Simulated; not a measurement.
**Equation of state of TiRu**

```yaml
crystal:
  lattice:
    - [3.06700, 0.00000, 0.00000]
    - [0.00000, 3.06700, 0.00000]
    - [0.00000, 0.00000, 3.06700]
  atoms:
    - { symbol: Ti, position: [0.50000, 0.50000, 0.50000] }
    - { symbol: Ru, position: [0.00000, 0.00000, 0.00000] }
```

The cell comes from COD entry 1527977, which wasn't checked; take it as a given geometry.

All numbers are computed: DFT, PBEsol, all-electron LAPW, scalar-relativistic; DFT, PBEsol, PAW with the program's default frozen-core files, scalar-relativistic.

For LAPW: a Γ-centred 12×12×12 k mesh, Fermi–Dirac smearing of 0.05 eV, basis error target 0.5 meV/atom, no spin polarisation. PAW takes a cutoff of 420 eV at this cell (files made with PBE, cores remade for this functional). The runs share mesh, smearing and spin set-up. Plane-wave (PAW) pressures include the program's estimate of the Pulay term.

The cell above is scaled evenly, with fractional coordinates and shape held.

(1) Estimate the equilibrium volume and bulk modulus that all-electron LAPW gives for this fixed shape.

## Answers

(1) V0 = 14.13 Å³/atom, B0 = 234 GPa, B0′ = 4.3, from a third-order Birch–Murnaghan fit to these pressures:
| V/V(cell) | V (Å³/atom) | P, LAPW (GPa) | P, PAW (GPa) | free energy over the lowest listed, PAW (meV/atom) |
| --- | --- | --- | --- | --- |
| 0.9400 | 13.559 | 10.52 | 10.55 | 18.2 |
| 0.9600 | 13.848 | 4.93 | 4.96 | 4.3 |
| 0.9800 | 14.136 | -0.10 | -0.06 | 0.0 |
| 0.9900 | 14.281 | -2.42 | -2.38 | 1.1 |
| 1.0000 | 14.425 | -4.62 | -4.58 | 4.3 |
| 1.0100 | 14.569 | -6.70 | -6.67 | 9.3 |
| 1.0200 | 14.713 | -8.68 | -8.65 | 16.2 |
| 1.0400 | 15.002 | -12.33 | -12.29 | 35.1 |
| 1.0600 | 15.290 | -15.59 | -15.56 | 60.3 |

Run times: 18 timed runs behind this (inputs of 2 atoms) took 4.2 to 34 s of wall time each (median 21 s), on one thread of Arm Neoverse V2. Launch command: `dft run input.yaml --threads 1 --pin off --max-ram 3072MiB --backend cpu --events-out ev --progress --plain --runs-dir out`. The hosts were shared, and the program was a development build.
